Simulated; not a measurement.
**LaF₃: what each run costs**

Cell: 24 atoms, space group P6_322, a = 7.176 Å, b = 7.176 Å, c = 7.344 Å, α = 90.00°, β = 90.00°, γ = 120.00°.

All runs are DFT with the program on 1 thread of Intel Xeon Platinum 8488C (Sapphire Rapids) (x86_64; 2 cores open to the job, memory cap 3.0 GiB, no GPU), a shared host.

(1) Rank the runs by wall time, shortest first.
A. relaxation of the ions, PBE, 420 eV, 4×4×3 k-points, smearing 0.02 eV
B. single point at relaxed positions, PBE with spin–orbit coupling, 420 eV, 4×4×3 k-points, smearing 0.02 eV
C. single point at relaxed positions, r2SCAN, 500 eV, 4×4×3 k-points, smearing 0.02 eV
D. single point, PBE, 420 eV, 4×4×3 k-points, smearing 0.02 eV

Answers

(1) D (38 s, 0.74 GiB), C (69 s, 1.3 GiB), A (3.5 min, 0.81 GiB), B (6.5 min, 2.5 GiB).
